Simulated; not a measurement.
**ZrS2: moving Zr off its site**

ZrS2, P-3m1, a = 3.630 Å, c = 5.850 Å (as given, not relaxed at this level: 0.3 GPa, forces to 0.11 eV/Å). The program: PBE+D3(BJ), PAW, 420 eV, Γ-centred 12×12×6 mesh on 3 atoms, Gaussian smearing 0.05 eV; no spin polarisation.

```
CELL_PARAMETERS angstrom
3.63000 0.00000 0.00000
-1.81500 3.14367 0.00000
0.00000 0.00000 5.85000
ATOMIC_POSITIONS crystal
Zr 0.00000 0.00000 0.00000
S 0.33333 0.66667 0.24920
S 0.66667 0.33333 0.75080
```

Atom 1 (Zr) moves by x along the unit vector (0.000, 1.000, 0.000), with its periodic images; all else is held. y is the free energy of the cell over the start, F the force along the path summed over the moved atoms. Symmetry makes y even in x.

```tsv
x (Å)	y (meV)	F (eV/Å)
-0.200	84.8	0.98
-0.100	18.7	0.39
0.000	0.0	0.00
0.025	1.1	-0.09
0.050	4.5	-0.18
0.075	10.3	-0.28
0.125	?	?
0.150	44.5	-0.65
0.175	62.6	-0.80
```

Q: Fit y = c2 x² + c4 x⁴ to the energies of the other rows, give the force constant, and predict energy and force of the missing row.

A: Least squares on the rows shown. y = 1791 x² + 8241 x⁴. The force constant is 2 c2 = 3.58 eV/Å² (for all images moving together, not for a lone atom). The force −dy/dx at the missing row is -0.51 eV/Å (computed -0.51). At x = 0.125 the fit asked for gives 30.0 meV. The run gave 29.9 meV, so the fit is 0.1 meV too high, a small miss on the scale of the series.

Cost: 9 runs of about 5.6 core-minutes in all, on AMD EPYC (Zen 3) (shared hosts).